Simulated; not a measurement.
**Choice of functional: GaIr**

```
Ga Ir
1.0
     3.02850    0.00000    0.00000
     0.00000    3.02850    0.00000
     0.00000    0.00000    3.02850
Ga Ir
1 1
Direct
  0.00000 0.00000 0.00000
  0.50000 0.50000 0.50000
```

Atoms are numbered in the order listed.

The cell is the one relaxed in the Materials Project (mp-11388), not relaxed further here; entries there can be hypothetical.

No spin–orbit coupling, which matters for the heavy atoms here.

One fixed cell is solved with several functionals by LAPW (all electrons), scalar-relativistically. A positive pressure means that the functional wants a larger cell.

Numerical set-up: a Γ-centred 12×12×12 k mesh, Fermi–Dirac smearing of 0.08 eV, basis error target 1 meV/atom, no spin polarisation.

Problem. One of the runs gave P (GPa) = 6.56, lowest level at Γ above −25 eV, from the valence-band top or, without a gap, the Fermi level (eV) = -15.59. Which setting was it?
A. LDA
B. r²SCAN
C. PBEsol
D. PBE

Solution. D. The full set:
```json
{"setting": "PBEsol", "P (GPa)": "-1.97", "lowest level at Γ above −25 eV, from the valence-band top or, without a gap, the Fermi level (eV)": "-15.53"}
{"setting": "LDA", "P (GPa)": "-7.10", "lowest level at Γ above −25 eV, from the valence-band top or, without a gap, the Fermi level (eV)": "-15.61"}
{"setting": "r²SCAN", "P (GPa)": "-0.59", "lowest level at Γ above −25 eV, from the valence-band top or, without a gap, the Fermi level (eV)": "-16.28"}
{"setting": "PBE", "P (GPa)": "6.56", "lowest level at Γ above −25 eV, from the valence-band top or, without a gap, the Fermi level (eV)": "-15.59"}
```

Timing: 4 timed runs behind this (inputs of 2 atoms) took 21 to 44 s of wall time each, on one thread of Arm Neoverse V1 (where recorded). Launch command: `dft run input.yaml --threads 1 --pin off --max-ram 2048MiB --backend cpu --events-out ev --progress --plain --runs-dir out`. Some hosts were shared, so the times are rough. The program was a development build.
